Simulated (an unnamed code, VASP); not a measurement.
# Two plane-wave programs on CdS

```
Cd S
1.0
     2.15558   -3.70394    0.00000
     2.15558    3.70394    0.00000
     0.00000    0.00000    6.88455
Cd S
2 2
Direct
  0.84331 0.15669 0.00004
  0.15669 0.84331 0.50004
  0.18125 0.81875 0.87496
  0.81875 0.18125 0.37496
```

Alike in both runs: task single point; functional PBEsol; k mesh 8 × 8 × 4; occupations gaussian, width 0.02 eV; no spin polarisation.

```csv
,VASP,unnamed code
version,VASP 6.6.1,unnamed code
potentials or method,"VASP PAW PBE potentials, release 64 (Cd, S)","scalar-relativistic, plane waves, PAW"
plane-wave cutoff (eV),520,420
valence electrons in the cell,36,52
```

VASP gave:

```
gap on the k mesh at the Fermi level (eV)       : 0.86
least direct gap on the mesh (eV)               : 0.86
pressure (GPa)                                  : -4.9
largest component of the traceless stress (GPa) : 0.82
rms of the force components (eV/Å)              : 0.099
```

**Question.** What did the unnamed code give for the same quantities?

**Answer.** gap on the k mesh at the Fermi level (eV): 0.86; least direct gap on the mesh (eV): 0.86; pressure (GPa): -5.1; largest component of the traceless stress (GPa): 0.80; rms of the force components (eV/Å): 0.097.

Atom by atom the forces differ by 0.003 eV/Å (rms over components). The two sets of potentials don't hold the same shells in valence.

Caveats: the PAW data sets were made with another functional, which shifts forces and pressure a little (VASP).
